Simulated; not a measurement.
## GaN: frozen normal mode

These are results of DFT r2SCAN, scalar-relativistic, plane waves, PAW, not measurements. The runs took a 500 eV cutoff, a Γ-centred 12×12×6 mesh and Gaussian smearing (0.05 eV). No spin polarisation. Energies are free energies at this smearing, counted from the undisturbed cell; pressure is positive in compression.

The undisturbed cell (relaxed at this level):

```
Ga N
1.0
     3.18310    0.00000    0.00000
    -1.59155    2.75664    0.00000
     0.00000    0.00000    5.18360
Ga N
2 2
Direct
  0.33333 0.66667 0.99911
  0.66667 0.33333 0.49911
  0.33333 0.66667 0.37589
  0.66667 0.33333 0.87589
```

A zone-centre mode of this cell is frozen in: each atom moves by x times its row below, so x is the largest displacement.
```
atom ux uy uz
 Ga1   0.162  0.000  0.000
 Ga2  -0.162  0.000  0.000
  N3   1.000  0.000  0.000
  N4  -1.000  0.000  0.000
```

| x (Å) | ΔE (meV/cell) | force along the mode (eV/Å) | pressure (GPa) | gap on the mesh (eV) |
| --- | --- | --- | --- | --- |
| -0.3000 | ? | 13.36 | ? | 2.07 |
| -0.1500 | 427.5 | 5.85 | 3.8 | 2.23 |
| 0.0000 | 0.0 | 0.00 | 0.0 | 2.35 |
| 0.0750 | 104.8 | -2.81 | 0.9 | 2.27 |
| 0.2250 | 992.2 | -9.30 | 8.6 | 2.18 |

Question: Give the withheld values.

Answer: ΔE (meV/cell) at x (Å) = -0.3000: 1837.8; pressure (GPa) at x (Å) = -0.3000: 15.6.

Time and hardware: 5 of the runs behind this (r2SCAN single point; inputs of 4 atoms) took 21 to 77 s of wall time each (median 70 s), on 2 threads of Intel Xeon at 2.5 GHz (Skylake/Cascade Lake). Launch command: `dft run input.yaml --threads 2 --pin off --max-ram 5120MiB --backend cpu --events-out ev --progress --plain --runs-dir out`. The hosts were shared with other jobs. The program was a development build.
